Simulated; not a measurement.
Working through a projected density of states of GaSb, space group P6_3mc

Program: the DFT code, driven from Python.

Notebook, run cell by cell (the value of a cell's last expression is shown):

```python
import warnings

import dft as az
import matplotlib.pyplot as plt
import numpy as np
```

```python
KMESH = (6, 6, 4)
TOLERANCE = 1e-10
OCCUPATIONS = "fixed"
XC = "r2scan"
N_EMPTY = 14

warnings.simplefilter("ignore", az.DeckWarning)

system = (
    az.Lattice.from_parameters(4.320519, 4.320519, 7.132965, alpha=90.0, beta=90.0, gamma=120.0)
    .atom("Ga", (2 / 3, 1 / 3, 0.50068))
    .atom("Ga", (1 / 3, 2 / 3, 0.00068))
    .atom("Sb", (2 / 3, 1 / 3, 0.87422))
    .atom("Sb", (1 / 3, 2 / 3, 0.37422))
)
```

```python
calc = system.calculation()
calc = calc.kpoints(*KMESH).scf(tolerance=TOLERANCE)
calc = calc.occupations(OCCUPATIONS).functional(XC)
calc = calc.scf(extra_bands=N_EMPTY)
calc = calc.density_of_states(projected=True, energy_step=0.05)
def show(event):
    row = event["data"]
    if event["event"] == "scf_iter" and row.get("harris_foulkes_ev") is not None:
        print(f"  iteration {row['iter']:3d}  Harris-Foulkes {row['harris_foulkes_ev']:.5f} eV  residual {row['dr2_ev']:.2e}")
```

```python
done = calc.session().plan().execute(on_event=show)
rep = done.report

rep["published_state_doubts"]
```

      iteration   1  Harris-Foulkes -20579.63908 eV  residual 2.74e-02
      iteration   2  Harris-Foulkes -20579.65548 eV  residual 2.41e-03
      iteration   3  Harris-Foulkes -20579.65524 eV  residual 1.25e-03
      iteration   4  Harris-Foulkes -20579.65547 eV  residual 1.19e-04
      iteration   5  Harris-Foulkes -20579.65550 eV  residual 4.36e-06
      iteration   6  Harris-Foulkes -20579.65550 eV  residual 1.52e-07
      iteration   7  Harris-Foulkes -20579.65550 eV  residual 5.69e-09
      iteration   8  Harris-Foulkes -20579.65550 eV  residual 1.59e-10
      iteration   9  Harris-Foulkes -20579.65550 eV  residual 8.64e-12
    []

```python
{key: value for key, value in rep.items() if isinstance(value, (int, float)) and "ev" in key}
```

    {'gap_by_band_count_ev': 0.39539886630779897,
     'fermi_energy_ev': 7.544144634257697,
     'harris_foulkes_ev': -20579.655503528782,
     'free_energy_ev': -20579.65550352878,
     'internal_energy_ev': -20579.65550352878,
     'lagrangian_ev': -20579.65550352878,
     'energy_sigma0_ev': -20579.65550352878,
     'lagrangian_sigma0_ev': -20579.65550352878,
     'entropy_ts_ev': 0.0,
     'loop_fermi_energy_ev': 7.544144634257364,
     'occupations_fermi_energy_ev': 7.544144634257697}

```python
dos = done.density_of_states()
energy = np.asarray(dos.energies_ev) - dos.fermi_ev
curves = {}
for site in done.projected_density_of_states().sites:
    for shell in site.shells:
        weight = sum(np.sum(curve.g_bin_mean_per_ev, axis=0) for curve in shell.curves)
        name = f"{site.species} {shell.label}"
        curves[name] = curves.get(name, 0) + weight
```

```python
window = (energy > -6) & (energy < 6)
fig, ax = plt.subplots(figsize=(5.5, 3.5))
for name, g in curves.items():
    if g[window].max() > 0.05:
        ax.plot(energy[window], g[window], label=name, lw=1)
        print(f"{name:8s} peak {g[window].max():7.3f} states/eV at {energy[window][g[window].argmax()]:6.2f} eV")
ax.set(xlabel="E - E_F (eV)", ylabel="states/eV")
ax.legend(fontsize=7)
fig.tight_layout()
fig.savefig("pdos.png", dpi=100)
```

    Ga 4S    peak   0.886 states/eV at   1.71 eV
    Ga 4P    peak   2.317 states/eV at   3.66 eV
    Sb 5S    peak   0.454 states/eV at   1.71 eV
    Sb 5P    peak   2.970 states/eV at  -1.99 eV

Notes:
- Total energies depend on the potentials; only differences at equal settings carry meaning. A total without «per atom» is that of the cell as typed.
- Semilocal gaps usually lie well under measured ones.
- The Fermi level of a run with fixed occupations marks the highest occupied state on its mesh, not mid-gap.
- Only differences from the Fermi energy are physical; the zero of the scale is a convention.
- Peaks are the largest values inside the energy window taken; deeper bands lie outside it.
- The crystal has a gap of about 0.40 eV on the mesh; bins of finite width blur the band edges.
- This cell is a computed structure, which may not be the phase found in nature.
- Levels are Kohn-Sham eigenvalues on this mesh, without spin-orbit coupling.
- Curves are summed over the cell's atoms. Only shells that the potentials hold have channels, so projections don't add up to the total, least of all where a shell is missing (p of most metals); heights and places of peaks move with the mesh.
- The density of states is complete only as far up as bands were computed.
- Timing: 23 s on 1 thread of Arm Neoverse V2, on a shared host, peak memory 0.63 GiB.
